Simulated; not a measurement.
# FeO2: the effect of functional

FeO2:

```xyz
3
Lattice="1.4756 0.8520 4.8546 -1.4756 0.8520 4.8546 0.0000 -1.7039 4.8546" Properties=species:S:1:pos:R:3 pbc="T T T"
Fe    0.0000    0.0000    7.2819
O     0.0000    0.0000    3.3800
O     0.0000    0.0000   11.1838
```

The cell comes from a database or a generator and needn't be the stable form of this composition.

The cell isn't the ideal one: volume scaled by 0.96.

Alike in all runs:

| Property | Result |
| --- | --- |
| Program | unnamed code |
| Task | single point |
| Potentials or basis | built-in PAW |
| Cutoff | 420 eV (not typed: the program's choice for these potentials) |
| k mesh | 10 × 10 × 10 |
| Occupations | fermi-dirac, width 0.05 eV |
| Spin | collinear spin, ferromagnetic start |
| Starting moments | [3.0, 0.0, 0.0] μB |

```tsv
functional	pressure (GPa)	largest force (eV/Å)
LDA	-26.1	1.67
PBE	-15.1	0.91
PBEsol	?	?
```

What does the run with functional PBEsol give?

Pressure -20.8 GPa; largest force 1.28 eV/Å.

Caveats: a cell with one magnetic atom can't hold antiferromagnetic order, which such compounds often take; the PAW data sets come from PBE, with cores solved anew for the run's functional, which leaves a small shift of forces and pressure (some runs); forces of over 1 eV/Å show positions far from the minimum, so gaps and moduli don't describe the material at rest (some runs).

Wall times with 3 atoms in the input: PBEsol single point, 11 s; PBE single point, 11 s; LDA single point, 14 s. They ran on one thread of Intel Xeon at 2.3 GHz. Launch command: `dft run input.yaml --threads 1 --pin off --max-ram 3584MiB --backend cpu --events-out ev --progress --plain --runs-dir out`. Each time covers all that its run computed. The hosts were shared, and the program was a development build.
